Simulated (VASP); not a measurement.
# MgSe (P6_3mc) in VASP: notebook

Runs on MgSe. Level: PBE. Tasks: single point, relaxation of cell and atoms.

Program: VASP 6.6.1. These are calculated values, not measurements. Logs are shortened: lines on timing, memory, paths and dates and some standing lists are left out, and cuts for length are marked.

### 1 Starting point

It takes space group P6_3mc (No. 186, hexagonal). The conventional cell has a = 4.258 Å, b = 4.258 Å, c = 6.862 Å, α = 90.00°, β = 90.00°, γ = 120.00°. Around Mg (site symmetry 3m) lie 4 Se at 2.59 to 2.60 Å. Se (site symmetry 3m) is surrounded by 4 Mg at 2.59 to 2.60 Å.

The cell comes from a database or a generator and needn't be the stable form of this composition.

### 2 Single point, PBE

INCAR reads:

```
PREC = Accurate
ENCUT = 520
EDIFF = 1E-6
ISMEAR = 0
SIGMA = 0.02
LREAL = F
LASPH = T
NELM = 100
ALGO = Normal
ISIF = 2
LWAVE = F
LCHARG = F
GGA = PE
NBANDS = 16
```

KPOINTS reads:

```
regular mesh
0
Gamma
  6 6 4
```

POSCAR reads:

```
MgSe
1.0
    4.2578943146      0.0000000000      0.0000000000
   -2.1289471573      3.6874446431      0.0000000000
    0.0000000000      0.0000000000      6.8624287774
Mg Se
2 2
Direct
    0.6666666667      0.3333333333      0.4979804201
    0.3333333333      0.6666666667      0.9979804201
    0.3333333333      0.6666666667      0.3770185799
    0.6666666667      0.3333333333      0.8770185799
```

Potentials or basis: VASP PAW PBE potentials, release 64 (Mg, Se).

On the command line:

```console
$ cat potpaw_PBE.64/Mg/POTCAR potpaw_PBE.64/Se/POTCAR > POTCAR
$ mpirun -np 1 vasp_std > vasp.out
```

OUTCAR:

```text
PREC = Accurate
   ENCUT = 520
   EDIFF = 1E-6
   ISMEAR = 0
   LREAL = F
   LASPH = T
   NELM = 100
   ISIF = 2
   GGA = PE

 ion  position               nearest neighbor table
   1  0.667  0.333  0.498-   3 2.59   3 2.59   3 2.59   4 2.60
   2  0.333  0.667  0.998-   4 2.59   4 2.59   4 2.59   3 2.60
   3  0.333  0.667  0.377-   1 2.59   1 2.59   1 2.59   2 2.60
   4  0.667  0.333  0.877-   2 2.59   2 2.59   2 2.59   1 2.60

  LATTYP: Found a hexagonal cell.
 ALAT       =     4.2578943146
 C/A-ratio  =     1.6116954228

  Lattice vectors:

 A1 = (   4.2578943146,   0.0000000000,   0.0000000000)
 A2 = (  -2.1289471573,   3.6874446431,   0.0000000000)
 A3 = (   0.0000000000,   0.0000000000,   6.8624287774)

Analysis of symmetry for initial positions (statically):
=====================================================================
 Subroutine PRICEL returns:
 Original cell was already a primitive cell.

 Routine SETGRP: Setting up the symmetry group for a
 hexagonal supercell.

 Subroutine GETGRP returns: Found 12 space group operations
 (whereof  6 operations were pure point group operations)
 out of a pool of 24 trial point group operations.

The static configuration has the point symmetry C_3v.
 The point group associated with its full space group is C_6v.

Analysis of symmetry for dynamics (positions and initial velocities):
=====================================================================
 Subroutine PRICEL returns:
 Original cell was already a primitive cell.

 Routine SETGRP: Setting up the symmetry group for a
 hexagonal supercell.

 Subroutine GETGRP returns: Found 12 space group operations
 (whereof  6 operations were pure point group operations)
 out of a pool of 24 trial point group operations.

The dynamic configuration has the point symmetry C_3v.
 The point group associated with its full space group is C_6v.

 Subroutine INISYM returns: Found 12 space group operations
 (whereof  6 operations are pure point group operations),
 and found     1 'primitive' translations

----------------------------------------------------------------------------------------

                                     Primitive cell

  volume of cell :     107.7453

  direct lattice vectors                    reciprocal lattice vectors
     4.257894315  0.000000000  0.000000000     0.234857872  0.135595256  0.000000000
    -2.128947157  3.687444643  0.000000000     0.000000000  0.271190512  0.000000000
     0.000000000  0.000000000  6.862428777     0.000000000  0.000000000  0.145721002

  length of vectors
     4.257894315  4.257894315  6.862428777     0.271190512  0.271190512  0.145721002

  position of ions in fractional coordinates (direct lattice)
     0.666666667  0.333333333  0.497980420
     0.333333333  0.666666667  0.997980420
     0.333333333  0.666666667  0.377018580
     0.666666667  0.333333333  0.877018580

  ion indices of the primitive-cell ions
   primitive index   ion index
                 1           1
                 2           2
                 3           3
                 4           4

----------------------------------------------------------------------------------------

 KPOINTS: regular mesh

Automatic generation of k-mesh.
 Grid dimensions read from file:
 generate k-points for:    6    6    4

 Generating k-lattice:

  Cartesian coordinates                     Fractional coordinates (reciprocal lattice)
     0.039142979  0.022599209  0.000000000     0.166666667  0.000000000  0.000000000
     0.000000000  0.045198419  0.000000000     0.000000000  0.166666667  0.000000000
     0.000000000  0.000000000  0.036430251     0.000000000  0.000000000  0.250000000

  Length of vectors
     0.045198419  0.045198419  0.036430251

  Shift w.r.t. Gamma in fractional coordinates (k-lattice)
     0.000000000  0.000000000  0.000000000

 Subroutine IBZKPT returns following result:
 ===========================================

 Found     21 irreducible k-points:

 Following reciprocal coordinates:
            Coordinates               Weight
  0.000000  0.000000  0.000000      1.000000
  0.166667  0.000000  0.000000      6.000000
  0.333333  0.000000  0.000000      6.000000
  0.500000  0.000000  0.000000      3.000000
  0.166667  0.166667  0.000000      6.000000
  0.333333  0.166667  0.000000     12.000000
[... 13 lines left out ...]
  0.333333  0.166667  0.500000     12.000000
  0.333333  0.333333  0.500000      2.000000
   k-points           NKPTS =     21   k-points in BZ     NKDIM =     21   number of bands    NBANDS=     16
   number of dos      NEDOS =    301   number of ions     NIONS =      4
   total plane-waves  NPLWV =  55296
   dimension x,y,z NGX =    32 NGY =   32 NGZ =   54
   dimension x,y,z NGXF=    64 NGYF=   64 NGZF=  108
   ions per type =               2   2
   NGX,Y,Z   is equivalent  to a cutoff of  12.49, 12.49, 13.08 a.u.
   NGXF,Y,Z  is equivalent  to a cutoff of  24.99, 24.99, 26.16 a.u.
 SYSTEM =  unknown system
   PREC   = accura    normal or accurate (medium, high low for compatibility)
   ISTART =      0    job   : 0-new  1-cont  2-samecut
   ICHARG =      2    charge: 1-file 2-atom 10-const
   ISPIN  =      1    spin polarized calculation?
   LNONCOLLINEAR =      F non collinear calculations
   LSORBIT =      F    spin-orbit coupling
   LASPH  =      T    aspherical Exc in radial PAW
   ENCUT  =  520.0 eV  38.22 Ry    6.18 a.u.   7.92  7.92 12.76*2*pi/ulx,y,z
   NELM   =    100;   NELMIN=  2; NELMDL= -5     # of ELM steps
   EDIFF  = 0.1E-05   stopping-criterion for ELM
   LREAL  =      F    real-space projection
   EDIFFG = 0.1E-04   stopping-criterion for IOM
   NSW    =      0    number of steps for IOM
   IBRION =     -1    ionic relax: 0-MD 1-quasi-New 2-CG
   NFREE  =      0    steps in history (QN), initial steepest desc. (CG)
   ISIF   =      2    stress and relaxation
   ISYM   =      2    0-nonsym 1-usesym 2-fastsym
   POTIM  = 0.5000    time-step for ionic-motion
   TEBEG  =    0.0;   TEEND  =   0.0 temperature during run
   PSTRESS=    0.0 pullay stress
   NELECT =      16.0000    total number of electrons
   NUPDOWN=      -1.0000    fix difference up-down
   EMIN   =  10.00;   EMAX   =-10.00  energy-range for DOS
   EFERMI =   0.00;   METHOD = LEGACY
   ISMEAR =     0;   SIGMA  =   0.02  broadening in eV -4-tet -1-fermi 0-gaus
   EFERMI_NEDOS =   21; number of points for ismear=-14 and -15
   IALGO  =     38    algorithm
   IMIX   =      4    mixing-type and parameters
     AMIX     =   0.40;   BMIX     =  1.00
     AMIX_MAG =   1.60;   BMIX_MAG =  1.00
  volume/ion in A,a.u.               =      26.94       181.78
  Fermi-wavevector in a.u.,A,eV,Ry     =   0.866926  1.638253 10.225606  0.751561
  Thomas-Fermi vector in A             =   1.985386
   LORBIT       =      0    0 simple, 1 ext, 2 COOP (PROOUT), +10 PAW based schemes
   GGA     = PE    functional components
   LHFCALC =     F    Hartree Fock is set to
   AEXX    =    0.0000 exact exchange contribution
   IVDW    =     0    specifies the selected vdW correction
   LEPSILON=     F    determine dielectric tensor
   LRPA    =     F    only Hartree local field effects (RPA)
 non-spin polarized calculation
 Gauss-broadening in eV      SIGMA  =   0.02
  energy-cutoff  :      520.00
  volume of cell :      107.75
 maximum number of plane-waves:      2934
 NGX is ok and might be reduce to    32
   NGX = 15   NGY = 15   NGZ = 25

 number of electron      15.9999999 magnetization

 Free energy of the ion-electron system (eV)
  ---------------------------------------------------
  ext. energy  EPLUGINS =         0.00000000
  ---------------------------------------------------
  free energy    TOTEN  =       -15.05947161 eV

  energy without entropy =      -15.05947161  energy(sigma->0) =      -15.05947161

 E-fermi :   0.7065     XC(G=0):  -8.0818

 val. band max:        0.5977778096   @ k =   0.0000   0.0000   0.0000
 cond. band min:       3.1436570347   @ k =   0.0000   0.0000   0.0000
 fundamental gap:      2.5458792251
 Fermi energy:         0.7064660510

 k-point     1 :       0.0000    0.0000    0.0000
  band No.  band energies     occupation
      1     -11.0044      2.00000
      2     -10.4549      2.00000
      3      -2.5729      2.00000
      4       0.0937      2.00000
      5       0.0937      2.00000
      6       0.5243      2.00000
[... 8 lines left out ...]
     15       8.3324      0.00000
     16       9.2539      0.00000

 k-point     2 :       0.1667    0.0000    0.0000
  band No.  band energies     occupation
      1     -10.8988      2.00000
      2     -10.4035      2.00000
      3      -2.3791      2.00000
      4      -0.7029      2.00000
      5      -0.3578      2.00000
      6      -0.1170      2.00000
[... 8 lines left out ...]
     15       8.3419      0.00000
     16       8.7381      0.00000

 k-point     3 :       0.3333    0.0000    0.0000
  band No.  band energies     occupation
      1     -10.6520      2.00000
      2     -10.3165      2.00000
      3      -2.0376      2.00000
      4      -1.6847      2.00000
      5      -1.3922      2.00000
      6      -0.4504      2.00000
[... 8 lines left out ...]
     15       8.6001      0.00000
     16       9.8226      0.00000

 k-point     4 :       0.5000    0.0000    0.0000
  band No.  band energies     occupation
      1     -10.4869      2.00000
      2     -10.3036      2.00000
      3      -2.3750      2.00000
      4      -1.8775      2.00000
      5      -1.2732      2.00000
      6      -0.5917      2.00000
[... 8 lines left out ...]
     15       8.8765      0.00000
     16      10.5301      0.00000
[... 267 lines left out ...]
 k-point    19 :       0.1667    0.1667    0.5000
  band No.  band energies     occupation
      1     -10.5346      2.00000
      2     -10.5346      2.00000
      3      -1.8713      2.00000
      4      -1.8713      2.00000
      5      -0.3970      2.00000
      6      -0.3970      2.00000
[... 8 lines left out ...]
     15       8.7788      0.00000
     16       8.7788      0.00000

 k-point    20 :       0.3333    0.1667    0.5000
  band No.  band energies     occupation
      1     -10.3951      2.00000
      2     -10.3951      2.00000
      3      -2.2886      2.00000
      4      -2.2886      2.00000
      5      -0.7914      2.00000
      6      -0.7914      2.00000
[... 8 lines left out ...]
     15       9.2636      0.00000
     16       9.2636      0.00000

 k-point    21 :       0.3333    0.3333    0.5000
  band No.  band energies     occupation
      1     -10.3473      2.00000
      2     -10.3473      2.00000
      3      -2.2019      2.00000
      4      -2.2019      2.00000
      5      -1.3102      2.00000
      6      -1.3102      2.00000
[... 8 lines left out ...]
     15       9.3127      0.00000
     16       9.3127      0.00000

------------------------ aborting loop because EDIFF is reached ----------------------------------------

  FORCE on cell =-STRESS in cart. coord.  units (eV):
  Direction    XX          YY          ZZ          XY          YZ          ZX
  --------------------------------------------------------------------------------------
  -------------------------------------------------------------------------------------
  Total       -0.0330861     -0.0330861     -0.0241181      0.0000000      0.0000000      0.0000000
  in kB       -0.4919917     -0.4919917     -0.3586379      0.0000000      0.0000000      0.0000000
  external PRESSURE =      -0.4475404 kB  Pullay stress =       0.0000000 kB

 VOLUME and BASIS-vectors are now :
 -----------------------------------------------------------------------------
  energy-cutoff  :      520.00
  volume of cell :      107.75
      direct lattice vectors                 reciprocal lattice vectors
     4.257894315  0.000000000  0.000000000     0.234857872  0.135595256  0.000000000
    -2.128947157  3.687444643  0.000000000     0.000000000  0.271190512  0.000000000
     0.000000000  0.000000000  6.862428777     0.000000000  0.000000000  0.145721002

 POSITION                                       TOTAL-FORCE (eV/Angst)
 -----------------------------------------------------------------------------------
      2.12895      1.22915      3.41736        -0.000000     -0.000000      0.000130
     -0.00000      2.45830      6.84857         0.000000      0.000000      0.000130
     -0.00000      2.45830      2.58726         0.000000      0.000000     -0.000130
      2.12895      1.22915      6.01848        -0.000000      0.000000     -0.000130
 -----------------------------------------------------------------------------------
    total drift:                               -0.000000     -0.000000     -0.000083

  FREE ENERGIE OF THE ION-ELECTRON SYSTEM (eV)
  ---------------------------------------------------
  free  energy   TOTEN  =       -15.0594716075 eV

  energy  without entropy=      -15.0594716075  energy(sigma->0) =      -15.05947161
```

Run time: 20 s. Hardware: 1 thread of Intel Xeon Platinum 8488C (Sapphire Rapids), shared host; peak memory 0.24 GiB.

What came out:

```yaml
Free_energy: -15.0595 eV
Pressure: 0.0 GPa
Band_gap_on_the_k_mesh: 2.55 eV, direct
```

### 3 Relaxation of cell and atoms, PBE

This run uses another cell than the first one, of 26.80 Å³/atom, 0.995 times its volume.

INCAR reads:

```
SYSTEM = MgSe
PREC = Accurate
ENCUT = 600
EDIFF = 1E-7
ISMEAR = 0
SIGMA = 0.02
LREAL = .False.
LASPH = .True.
NELM = 100
ALGO = Fast
ISIF = 3
LWAVE = .False.
LCHARG = .False.
GGA = PE
IBRION = 2
NSW = 100
EDIFFG = -0.005
```

KPOINTS reads:

```
regular mesh
0
Gamma
  6 6 4
  0 0 0
```

POSCAR reads:

```
MgSe
1.0
    4.2605353746      0.0000000000      0.0000000000
   -2.1302676873      3.6897318681      0.0000000000
    0.0000000000      0.0000000000      6.8203395101
Mg Se
2 2
Direct
    0.6666666667      0.3333333333      0.4970164498
    0.3333333333      0.6666666667      0.9970164498
    0.3333333333      0.6666666667      0.3779825502
    0.6666666667      0.3333333333      0.8779825502
```

Potentials or basis: VASP PAW PBE potentials, release 64 (Mg, Se).

On the command line:

```console
$ cat potpaw_PBE.64/Mg/POTCAR potpaw_PBE.64/Se/POTCAR > POTCAR
$ mpirun -np 1 vasp_std > vasp.out
```

Wall time 92 s (1 thread of Intel Xeon Platinum 8488C (Sapphire Rapids), shared host); peak memory 0.27 GiB.

It converged, with:

* Free energy: -15.0597 eV
* Relaxed volume: 26.90 Å³/atom
* Relaxed cell: a = 4.256 Å, b = 4.256 Å, c = 6.860 Å, α = 90.00°, β = 90.00°, γ = 120.00°
* Space group after relaxing (to 0.05 Å): P6_3mc (No. 186)
* Energy gained by relaxing: 0.2 meV/atom
* Ionic steps: 8
* Pressure after relaxing: 0.0 GPa
* Largest force after relaxing: 0.004 eV/Å
* Band gap on the k mesh: 2.55 eV, direct

Forces in eV/Å, atoms in the order of the input:
```
Mg   0.000  0.000 -0.004
Mg   0.000  0.000 -0.004
Se   0.000  0.000  0.004
Se   0.000  0.000  0.004
```

The path:
```tsv
step	energy change (eV)	largest force (eV/Å)	pressure (GPa)	volume (Å³)
1	0.0000	0.0145	0.15	107.22
2	-0.0003	0.0176	-0.01	107.62
3	-0.0003	0.0184	-0.05	107.72
4	-0.0003	0.0183	-0.05	107.70
5	-0.0004	0.0160	-0.04	107.68
6	-0.0006	0.0084	-0.01	107.63
7	-0.0006	0.0058	0.00	107.61
8	-0.0007	0.0037	0.00	107.61
```

Final structure:
```yaml
crystal:
  lattice:
    - [4.25598, 0.00000, 0.00000]
    - [-2.12799, 3.68579, 0.00000]
    - [0.00000, 0.00000, 6.85973]
  atoms:
    - { symbol: Mg, position: [0.66667, 0.33333, 0.49805] }
    - { symbol: Mg, position: [0.33333, 0.66667, 0.99805] }
    - { symbol: Se, position: [0.33333, 0.66667, 0.37695] }
    - { symbol: Se, position: [0.66667, 0.33333, 0.87695] }
```

Levels at points of the mesh, in eV from the valence-band top:
| k point | band 6 | band 7 | band 8 | band 9 | band 10 | band 11 |
| --- | --- | --- | --- | --- | --- | --- |
| (0.00, 0.00, 0.00) | -0.07 | -0.07 | 0.00 | 2.55 | 3.83 | 6.73 |
| (0.50, 0.00, 0.00) | -1.19 | -0.93 | -0.43 | 4.15 | 4.63 | 5.11 |
| (0.00, 0.00, 0.50) | -0.30 | -0.30 | -0.30 | 4.07 | 4.07 | 6.89 |
| (0.50, 0.00, 0.50) | -0.85 | -0.82 | -0.82 | 4.03 | 4.03 | 5.54 |

A hybrid or GW would open this gap; PBE tends to underestimate it.

### 4 Single point, PBE

This run uses another cell than the first one, of 26.80 Å³/atom, 0.995 times its volume.

INCAR reads:

```
PREC = Accurate
ENCUT = 520
EDIFF = 1E-6
ISMEAR = 0
SIGMA = 0.1
LREAL = F
LASPH = T
NELM = 100
ALGO = Fast
ISIF = 2
LWAVE = F
LCHARG = F
GGA = PE
NBANDS = 16
```

KPOINTS reads:

```
regular mesh
0
Gamma
  6 6 4
```

POSCAR is that of step 3.

On the command line:

```console
$ cat potpaw_PBE.64/Mg/POTCAR potpaw_PBE.64/Se/POTCAR > POTCAR
$ mpirun -np 1 vasp_std > vasp.out
```

It took 23 s on 1 thread of Intel Xeon Platinum 8488C (Sapphire Rapids), shared host; peak memory 0.23 GiB.

The run converged. Its results:

```
Free energy            : -15.0588 eV
Pressure               : 0.2 GPa
Largest force          : 0.014 eV/Å
Band gap on the k mesh : 2.54 eV, direct
```

Forces in eV/Å, atoms in the order of the input:
```
Mg   0.000  0.000  0.014
Mg   0.000  0.000  0.014
Se   0.000  0.000 -0.014
Se   0.000  0.000 -0.014
```

Stress tensor (GPa, compression positive):
```
0.11 0.00 0.00
0.00 0.11 0.00
0.00 0.00 0.28
```

Levels at points of the mesh, in eV from the valence-band top:
```tsv
k point	band 5	band 6	band 7	band 8	band 9	band 10	band 11	band 12
(0.00, 0.00, 0.00)	-0.56	-0.12	-0.12	0.00	2.54	3.77	6.68	6.68
(0.50, 0.00, 0.00)	-1.91	-1.25	-0.95	-0.47	4.10	4.61	5.12	6.80
(0.00, 0.00, 0.50)	-0.35	-0.35	-0.35	-0.35	4.04	4.04	6.87	6.87
(0.50, 0.00, 0.50)	-0.90	-0.90	-0.84	-0.84	4.01	4.01	5.52	5.52
```

A hybrid or GW would open this gap; PBE tends to underestimate it.

### 5 The runs side by side

```tsv
task	cell	cutoff (eV)	smearing	gap on the mesh (eV)	pressure (GPa)
single point	P6_3mc, 26.94 Å³/atom	520	gaussian 0.02 eV	2.55	0.0
relaxation of cell and atoms	relaxed	600	gaussian 0.02 eV	2.55	0.0
single point	P6_3mc, 26.8 Å³/atom	520	gaussian 0.1 eV	2.54	0.2
```

Alike in all rows: level PBE; potentials or basis VASP PAW PBE potentials, release 64 (Mg, Se); no spin polarisation; k mesh 6 × 6 × 4.

Absolute energies hang on the potentials; compare differences alone.
